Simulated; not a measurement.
# SrCl2 (Fm-3m): a series of runs

The runs below take SrCl2 through single point, equation of state, with LDA.

Everything below comes from runs of the program. Logs are shortened: lines on timing, memory, paths and dates and some standing lists are left out, and cuts for length are marked.

## Step 1: Starting point

The structure is cubic, space group Fm-3m (No. 225). The conventional cell has a = 6.977 Å, b = 6.977 Å, c = 6.977 Å, α = 90.00°, β = 90.00°, γ = 90.00°. Sr (site symmetry m-3m) has 8 Cl at 3.02 Å as nearest neighbours. Around Cl (site symmetry -43m) lie 4 Sr at 3.02 Å.

## Step 2: Single point, LDA, 26.60 Å³/atom (volume scaled by 0.94)

Input file input.yaml:

```yaml
crystal:
  lattice:
    - [0.0, 3.4171392023, 3.4171392023]
    - [3.4171392023, 0.0, 3.4171392023]
    - [3.4171392023, 3.4171392023, 0.0]
  atoms:
    - { symbol: Sr, position: [0.0, 0.0, 0.0] }
    - { symbol: Cl, position: [0.75, 0.75, 0.75] }
    - { symbol: Cl, position: [0.25, 0.25, 0.25] }
kpoints:
  mp_grid: { grid: [7, 7, 7] }
scf:
  occupations: { method: fermi_dirac, width: 0.05 }
hamiltonian:
  xc: lda
  pseudopotentials: { kind: all_electron, lapw: { basis_error: 0.002 } }
output:
  forces: true
  stress: true
  eigenvalues: true
```

Potentials or basis: all-electron LAPW, scalar-relativistic.

The run is started by

```
dft run input.yaml --threads 2 --pin off --max-ram 6144MiB --backend cpu --events-out ev --progress --plain --runs-dir out
```

Log:

```text
Warning: RAYON_NUM_THREADS=2 ignored (pool sized by the plan → 2); use --threads N
LAPW: plane waves up to 6.253 Å⁻¹, error target 2.0e-3 eV per atom; small_component_spin mean_spin; Cl in spheres of 1.437 Å, 15 of its electrons in bands, Dirac shells []; Sr in spheres of 1.522 Å, 26 of its electrons in bands, Dirac shells [] (how accurate: hamiltonian.pseudopotentials.lapw.basis_error, Limitations)
Engine: dft, x86_64-unknown-linux-gnu
Pseudopotentials: kind: all_electron
Pseudopotential: Sr, LAPW, valence charge 26, lapw/all_electron/scalar/gaussian/Sr, Koelling and Harmon's equation, gaussian nucleus
Pseudopotential: Cl, LAPW, valence charge 15, lapw/all_electron/scalar/gaussian/Cl, Koelling and Harmon's equation, gaussian nucleus
Functional definition: SPW92
  exchange = slater_x
  correlation = pw_c
Crystal: 3 atoms, lattice volume = 79.803 Å³
Basis set: ecut = 148.95107451316005 eV, 331 PW (Γ), exchange–correlation at level 2
Bands: 34, of which v1, the nominal top of the filled ones, is band 28 counted from 1 (27 counted from 0)
Symmetry: 48 space group operations
Space group: Fm-3m (ITA 225), of the structure as read, at distance tolerance 4.3e-5 Å
k-points: 20 of 343
Non-local potential: Sr, projectors of the file, none
Non-local potential: Cl, projectors of the file, none
Initial density: superposition of atomic densities (chi_scale 0.1, normalization cell, long waves kept (reshape's long-wave potential 0.00 eV rms))
Initial wavefunctions: plane waves of lowest kinetic energy (no species holds an atomic orbital)
Functional: x = slater, c = lda
iter 1 solved again at ethr=9.56e-4 eV; its pass at ethr=1.00e-1 eV (dr2=5.35e-1 eV) is discarded
SCF iter   1: F=—  HF=-111472.634300 eV  |F-HF|=—  |Δ(HF+E_count)|=         —  Δρ=1.89e-2  dr2=5.35e-1  ethr=9.56e-4  ⟨swp⟩=2.0  Hψ=4091  notcnv=0
preconditioner: auto → none  [insulator: Δε(μ)=5.764 eV  Ē_g=14.894 eV  σ=0.050 eV  W_gap=1.00  n_scr=14 (ndim 8)  ℏωp=19.5 eV  f_vac=0.105  D(μ)=0.00/eV (n_scr^D=0)  ε∞_Penn≈2.7]
iter 2 solved again at ethr=6.28e-5 eV; its pass at ethr=9.56e-4 eV (dr2=3.52e-2 eV) is discarded
SCF iter   2: F=—  HF=-111472.352911 eV  |F-HF|=—  |Δ(HF+E_count)|=   2.81e-1  Δρ=5.00e-3  dr2=3.52e-2  ethr=6.28e-5  ⟨swp⟩=2.0  Hψ=3615  notcnv=0
SCF iter   3: F=—  HF=-111472.342105 eV  |F-HF|=—  |Δ(HF+E_count)|=   1.08e-2  Δρ=2.80e-3  dr2=1.16e-2  ethr=6.28e-5  ⟨swp⟩=2.0  Hψ=2127  notcnv=0
SCF iter   4: F=—  HF=-111472.342155 eV  |F-HF|=—  |Δ(HF+E_count)|=   5.03e-5  Δρ=1.65e-4  dr2=2.57e-5  ethr=2.08e-5  ⟨swp⟩=2.0  Hψ=2074  notcnv=0
SCF iter   5: F=—  HF=-111472.342164 eV  |F-HF|=—  |Δ(HF+E_count)|=   9.37e-6  Δρ=4.65e-5  dr2=1.63e-6  ethr=4.59e-8  ⟨swp⟩=2.7  Hψ=2085  notcnv=0
SCF iter   6: F=-111472.342165 eV  HF=-111472.342165 eV  |F-HF|=2.45e-8  |Δ(HF+E_count)|=   5.29e-7  Δρ=7.33e-6  dr2=3.16e-8  ethr=2.92e-9  ⟨swp⟩=2.7  Hψ=2061  notcnv=0
SCF 1 converged in 6 iterations: F = -111472.342165 eV  dr2 = 3.16e-8
SCF converged after 6 iterations
Free energy (F): -111472.342165 eV
Harris-Foulkes:  -111472.342165 eV  (|F-HF|=2.45e-8)
Internal energy: -111472.342165 eV  (E = F + TS)
E sigma→0 (E₀):  -111472.342165 eV
Fermi energy:    7.025182 eV
--- Per-component energies (eV) ---
  E_band       = -5817.986529
  E_kinetic    = 114117.086625
  E_xc         = -4226.296841
  E_electrostatic = -221363.131949  (all electrons and nuclei)
  E_smearing   = -0.000000  (= −TS)
  E_closure    = 0.000000  (closes the sum)
  E_atoms      = -111458.265175  (free atoms, spherical and without spin; not in F)
  Σ components = -111472.342165   (vs F -111472.342165, Δ=0.00e0)
  Basis errors (estimates in eV, not in F): energy 7.9e-4 per atom: plane waves 7.2e-4 (4.2e-4 summed), levels above the bands 4.7e-55, relativity 2.2e-9, radial functions 6.9e-5, core shells 6.6e-7; eigenvalues (radial functions only) 1.3e-5; not estimated: angular momenta, meshes, grids; target (lapw.basis_error) 2.0e-3; muffin-tin radii Cl 1.437 Å, Sr 1.522 Å
--- Forces (eV/Å), atoms counted from 1 ---
  atom   1  Sr    -0.00000000     0.00000000     0.00000000
  atom   2  Cl     0.00000000    -0.00000000    -0.00000000
  atom   3  Cl    -0.00000000     0.00000000    -0.00000000
  max |Σ_I F_I| component: 2.31e-18 eV/Å
--- Stress (GPa, compression-positive) ---
       -0.635735      -0.000000       0.000000
       -0.000000      -0.635735      -0.000000
        0.000000      -0.000000      -0.635735
  P = ⅓ Tr σ = -0.6357 GPa (-6.357 kbar)
--- Band table (eV; the first three rows and the last of 20) ---
  k-point 0: bands = ["-242.7244", "-242.7244", "-242.7244", "-238.4434", "-238.4434", "-178.3211", "-178.3211", "-178.3211", "-178.3211", "-178.3211", "-178.3211", "-115.2928", "-115.2928", "-115.2899", "-115.2899", "-115.2899", "-28.0949", "-10.1551", "-10.1551", "-10.1551", "-9.0105", "-7.9963", "2.0350", "2.0350", "2.0350", "4.0739", "4.0739", "4.0739", "9.5608", "10.2349", "10.2349", "13.1763", "13.1763", "13.1763"]
  k-point 1: bands = ["-242.7244", "-242.7244", "-242.7244", "-238.4434", "-238.4434", "-178.3211", "-178.3211", "-178.3211", "-178.3211", "-178.3211", "-178.3211", "-115.2928", "-115.2928", "-115.2899", "-115.2899", "-115.2899", "-28.0940", "-10.2759", "-10.1590", "-10.1590", "-8.8345", "-8.0482", "2.1199", "2.1199", "2.2018", "3.7975", "3.9431", "3.9431", "10.0467", "10.4249", "10.4249", "12.3992", "13.1268", "13.1268"]
  k-point 2: bands = ["-242.7244", "-242.7244", "-242.7244", "-238.4434", "-238.4434", "-178.3211", "-178.3211", "-178.3211", "-178.3211", "-178.3211", "-178.3211", "-115.2928", "-115.2928", "-115.2899", "-115.2899", "-115.2899", "-28.0919", "-10.4678", "-10.1676", "-10.1676", "-8.5765", "-8.0966", "2.3425", "2.3425", "2.5630", "3.2698", "3.6402", "3.6402", "10.7706", "10.7706", "10.8726", "12.1813", "13.0773", "13.0773"]
  k-point 19: bands = ["-242.7244", "-242.7244", "-242.7244", "-238.4434", "-238.4434", "-178.3211", "-178.3211", "-178.3211", "-178.3211", "-178.3211", "-178.3211", "-115.2928", "-115.2928", "-115.2899", "-115.2899", "-115.2899", "-28.0884", "-10.5068", "-10.4257", "-10.2000", "-8.1936", "-8.1039", "1.6792", "2.0424", "2.8927", "3.2604", "4.0080", "4.2779", "10.2947", "11.3499", "11.5704", "11.7983", "12.6502", "13.8378"]
```

Run time: 2.7 s. Hardware: 2 threads of Intel Xeon Platinum 8259CL at 2.50GHz (Skylake/Cascade Lake), shared host; peak memory 0.32 GiB.

Results:

* Free energy: -111472.3422 eV
* Pressure: -0.6 GPa
* Band gap on the k mesh: 5.16 eV, indirect (least direct gap 5.35 eV)

Caveat: an odd mesh through Γ misses points on the zone boundary, where band edges often lie.

## Step 3: Single point, LDA, 27.17 Å³/atom (volume scaled by 0.96)

input.yaml, as its differences from that of step 2:

```diff
@@ -2,5 +2,5 @@
   lattice:
-    - [0.0, 3.4171392023, 3.4171392023]
-    - [3.4171392023, 0.0, 3.4171392023]
-    - [3.4171392023, 3.4171392023, 0.0]
+    - [0.0, 3.4412043558, 3.4412043558]
+    - [3.4412043558, 0.0, 3.4412043558]
+    - [3.4412043558, 3.4412043558, 0.0]
   atoms:
```

Potentials or basis: all-electron LAPW, scalar-relativistic.

The run is started by

```
dft run input.yaml --threads 2 --pin off --max-ram 6144MiB --backend cpu --events-out ev --progress --plain --runs-dir out
```

It took 2.8 s on 2 threads of Intel Xeon Platinum 8259CL at 2.50GHz (Skylake/Cascade Lake), shared host; peak memory 0.31 GiB.

Results (log left out):

```yaml
Free_energy: -111472.3310 eV
Pressure: -1.5 GPa
Band_gap_on_the_k_mesh: 5.07 eV, indirect (least direct gap 5.35 eV)
```

Caveat: an odd mesh through Γ misses points on the zone boundary, where band edges often lie.

## Step 4: Single point, LDA, 27.73 Å³/atom (volume scaled by 0.98)

input.yaml, as its differences from that of step 3:

```diff
@@ -2,5 +2,5 @@
   lattice:
-    - [0.0, 3.4412043558, 3.4412043558]
-    - [3.4412043558, 0.0, 3.4412043558]
-    - [3.4412043558, 3.4412043558, 0.0]
+    - [0.0, 3.4649375496, 3.4649375496]
+    - [3.4649375496, 0.0, 3.4649375496]
+    - [3.4649375496, 3.4649375496, 0.0]
   atoms:
```

The run is started by

```
dft run input.yaml --threads 2 --pin off --max-ram 6144MiB --backend cpu --events-out ev --progress --plain --runs-dir out
```

Wall time 2.8 s (2 threads of Intel Xeon Platinum 8259CL at 2.50GHz (Skylake/Cascade Lake), shared host); peak memory 0.31 GiB.

It converged, with:

| Quantity | Value |
| --- | --- |
| Free energy | -111472.3115 eV |
| Pressure | -2.2 GPa |
| Band gap on the k mesh | 4.99 eV, indirect (least direct gap 5.31 eV) |

Caveat: an odd mesh through Γ misses points on the zone boundary, where band edges often lie.

## Step 5: Single point, LDA, 28.30 Å³/atom

input.yaml, as its differences from that of step 4:

```diff
@@ -2,5 +2,5 @@
   lattice:
-    - [0.0, 3.4649375496, 3.4649375496]
-    - [3.4649375496, 0.0, 3.4649375496]
-    - [3.4649375496, 3.4649375496, 0.0]
+    - [0.0, 3.48835, 3.48835]
+    - [3.48835, 0.0, 3.48835]
+    - [3.48835, 3.48835, 0.0]
   atoms:
```

The run is started by

```
dft run input.yaml --threads 2 --pin off --max-ram 6144MiB --backend cpu --events-out ev --progress --plain --runs-dir out
```

Wall time 2.7 s (2 threads of Intel Xeon Platinum 8259CL at 2.50GHz (Skylake/Cascade Lake), shared host); peak memory 0.32 GiB.

The run converged. Its results:

```yaml
Free_energy: -111472.2847 eV
Pressure: -2.8 GPa
Band_gap_on_the_k_mesh: 4.92 eV, indirect (least direct gap 5.23 eV)
```

Caveat: an odd mesh through Γ misses points on the zone boundary, where band edges often lie.

## Step 6: Single point, LDA, 28.86 Å³/atom (volume scaled by 1.02)

input.yaml, as its differences from that of step 5:

```diff
@@ -2,5 +2,5 @@
   lattice:
-    - [0.0, 3.48835, 3.48835]
-    - [3.48835, 0.0, 3.48835]
-    - [3.48835, 3.48835, 0.0]
+    - [0.0, 3.5114523289, 3.5114523289]
+    - [3.5114523289, 0.0, 3.5114523289]
+    - [3.5114523289, 3.5114523289, 0.0]
   atoms:
```

Potentials or basis: all-electron LAPW, scalar-relativistic.

The run is started by

```
dft run input.yaml --threads 2 --pin off --max-ram 6144MiB --backend cpu --events-out ev --progress --plain --runs-dir out
```

It took 3.2 s on 2 threads of Intel Xeon Platinum 8259CL at 2.50GHz (Skylake/Cascade Lake), shared host; peak memory 0.32 GiB.

It converged, with:

```yaml
Free_energy: -111472.2515 eV
Pressure: -3.4 GPa
Band_gap_on_the_k_mesh: 4.84 eV, indirect (least direct gap 5.15 eV)
```

Caveat: an odd mesh through Γ misses points on the zone boundary, where band edges often lie.

## Step 7: Single point, LDA, 29.43 Å³/atom (volume scaled by 1.04)

input.yaml, as its differences from that of step 6:

```diff
@@ -2,5 +2,5 @@
   lattice:
-    - [0.0, 3.5114523289, 3.5114523289]
-    - [3.5114523289, 0.0, 3.5114523289]
-    - [3.5114523289, 3.5114523289, 0.0]
+    - [0.0, 3.5342546063, 3.5342546063]
+    - [3.5342546063, 0.0, 3.5342546063]
+    - [3.5342546063, 3.5342546063, 0.0]
   atoms:
```

The run is started by

```
dft run input.yaml --threads 2 --pin off --max-ram 6144MiB --backend cpu --events-out ev --progress --plain --runs-dir out
```

It took 3.2 s on 2 threads of Intel Xeon Platinum 8259CL at 2.50GHz (Skylake/Cascade Lake), shared host; peak memory 0.32 GiB.

Results (log left out):

* Free energy: -111472.2125 eV
* Pressure: -3.9 GPa
* Band gap on the k mesh: 4.77 eV, indirect (least direct gap 5.07 eV)

Caveat: an odd mesh through Γ misses points on the zone boundary, where band edges often lie.

## Step 8: Single point, LDA, 30.00 Å³/atom (volume scaled by 1.06)

input.yaml, as its differences from that of step 7:

```diff
@@ -2,5 +2,5 @@
   lattice:
-    - [0.0, 3.5342546063, 3.5342546063]
-    - [3.5342546063, 0.0, 3.5342546063]
-    - [3.5342546063, 3.5342546063, 0.0]
+    - [0.0, 3.5567663891, 3.5567663891]
+    - [3.5567663891, 0.0, 3.5567663891]
+    - [3.5567663891, 3.5567663891, 0.0]
   atoms:
```

The run is started by

```
dft run input.yaml --threads 2 --pin off --max-ram 6144MiB --backend cpu --events-out ev --progress --plain --runs-dir out
```

Run time: 3.3 s. Hardware: 2 threads of Intel Xeon Platinum 8259CL at 2.50GHz (Skylake/Cascade Lake), shared host; peak memory 0.32 GiB.

The run converged. Its results:

| Property | Result |
| --- | --- |
| Free energy | -111472.1684 eV |
| Pressure | -4.4 GPa |
| Band gap on the k mesh | 4.70 eV, indirect (least direct gap 4.99 eV) |

Caveat: an odd mesh through Γ misses points on the zone boundary, where band edges often lie.

## Step 9: Equation of state, LDA

Potentials or basis: all-electron LAPW, scalar-relativistic.

No new run: the results of the series are fitted here.

Results:

```
Equilibrium volume : 26.21 Å³/atom (rough: see the caveat)
Bulk modulus       : 44 GPa (rough)
```

Energy against volume, from the lowest point:
| volume (Å³/atom) | energy (meV/atom) |
| --- | --- |
| 26.601 | 0.00 |
| 27.167 | 3.73 |
| 27.733 | 10.22 |
| 28.299 | 19.14 |
| 28.865 | 30.22 |
| 29.431 | 43.22 |
| 29.997 | 57.92 |

Caveat: the minimum lies near or beyond the end of the volumes run.
